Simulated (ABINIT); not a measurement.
Crystal: MnAu.

```
CELL_PARAMETERS angstrom
3.18872 0.00000 0.00000
0.00000 3.18872 0.00000
0.00000 0.00000 3.30986
ATOMIC_POSITIONS crystal
Au 0.00000 0.00000 0.00000
Mn 0.50000 0.50000 0.50000
```

The cell comes from a database or a generator and needn't be the stable form of this composition.

| Item | Value |
| --- | --- |
| Program | ABINIT 10.8.3 (patched build) |
| Task | relaxation of cell and atoms |
| Functional | PBEsol |
| Potentials or basis | JTH PAW PBE v2.0 |
| Cutoff | 707 eV |
| k mesh | 7 × 7 × 7 |
| Occupations | fermi-dirac, width 0.05 eV |
| Spin | collinear spin, ferromagnetic start |
| Starting moments | [0.0, 4.0] μB |

At the start: pressure -6.7 GPa; volume 16.83 Å³/atom.

Q: How do energy, volume and symmetry change on relaxing?

A: Over 8 steps the energy falls by 24.2 meV/atom and the volume is 15.87 Å³/atom (-5.7 %); space group Pm-3m (No. 221, to 0.05 Å); moment 4.21 μB per cell.

The path:
```tsv
step	energy change (eV)	largest force (eV/Å)	pressure (GPa)	volume (Å³)
1	0.0000	0.0000	-6.66	33.65
2	-0.0247	0.0000	-4.53	32.97
3	-0.0449	0.0000	0.47	31.61
4	-0.0452	0.0000	0.14	31.69
5	-0.0464	0.0000	-0.42	31.84
6	-0.0476	0.0000	-0.81	31.96
7	-0.0481	0.0000	-0.48	31.87
8	-0.0483	0.0000	0.01	31.75
```

Final structure:
```
CELL_PARAMETERS angstrom
3.16620 0.00000 0.00000
0.00000 3.16620 0.00000
0.00000 0.00000 3.16705
ATOMIC_POSITIONS crystal
Au 0.00000 0.00000 0.00000
Mn 0.50000 0.50000 0.50000
```

Caveat: the PAW data sets were made with another functional, which shifts forces and pressure a little.

A run of the PBEsol cell relaxation behind this (2 atoms in its input) needed 4.8 min of wall time on 4 MPI ranks of Arm Neoverse V2. Command: `mpirun --bind-to none -np 4 abinit run.abi > log 2>&1`. The host was shared with other jobs, which can slow a run.
